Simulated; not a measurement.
Re: stiffness from a series of strains

```yaml
crystal:
  lattice:
    - [0.00000, 1.97500, 1.97500]
    - [1.97500, 0.00000, 1.97500]
    - [1.97500, 1.97500, 0.00000]
  atoms:
    - { symbol: Re, position: [0.00000, 0.00000, 0.00000] }
```

The conventional cell has a = 3.950 Å, b = 3.950 Å, c = 3.950 Å, α = 90.00°, β = 90.00°, γ = 90.00°. Around Re (atom 1) lie 12 Re at 2.79 Å.

The cell comes from COD entry 1534939, which wasn't checked; take it as a given geometry.

No spin–orbit coupling, which matters for the heavy atoms here.

Theory: DFT, PBE, all-electron LAPW, scalar-relativistic.

Sampling and basis: a Γ-centred 14×14×14 k mesh, Fermi–Dirac smearing of 0.03 eV, basis error target 1 meV/atom, no spin polarisation.

The strain is applied along the Cartesian axes of the cell as listed (the other components stay zero). Fractional coordinates are held (clamped ions).

σ is the change of stress from the unstrained cell, whose pressure is -9.03 GPa (positive in compression); in σ tension is positive, so slopes are stress–strain coefficients at that pressure. In a metal the k mesh adds noise.

Only quantities that a quadratic follows smoothly over the whole series are listed; rougher ones are left out.

| εxx = εyy | σzz (GPa) | σxx (GPa) |
| --- | --- | --- |
| -0.0300 | -16.75 | -25.21 |
| -0.0200 | -10.73 | -15.80 |
| -0.0100 | -5.38 | -7.35 |
| 0.0000 | 0.00 | 0.00 |
| 0.0100 | 4.95 | 6.66 |
| 0.0300 | 13.52 | 17.86 |

(1) Fit the series and read off the stiffness at zero strain.

(2) One run, at εxx = εyy = 0.0200, is withheld. Predict its row.

Results:

(1) Least-squares fits y = p0 + p1 x + p2 x² to the rows give σzz (GPa): p1 = 505, p2 = -1800; σxx (GPa): p1 = 715, p2 = -4100. So 2 C12 = 505 GPa and C11 + C12 = 715 GPa.

(2) The fits give 9.38, 12.71; the run gave 9.35, 12.65.

Time and hardware: 7 timed runs behind this needed 5.5 to 31 s of wall time each (median 29 s), on one thread of Arm Neoverse V1 or Arm Neoverse V2 (where recorded). Launch command of the longest: `dft run input.yaml --threads 1 --pin off --max-ram 3072MiB --backend cpu --events-out ev --progress --plain --runs-dir out`. Some hosts were shared, so the times are rough. The program was a development build.
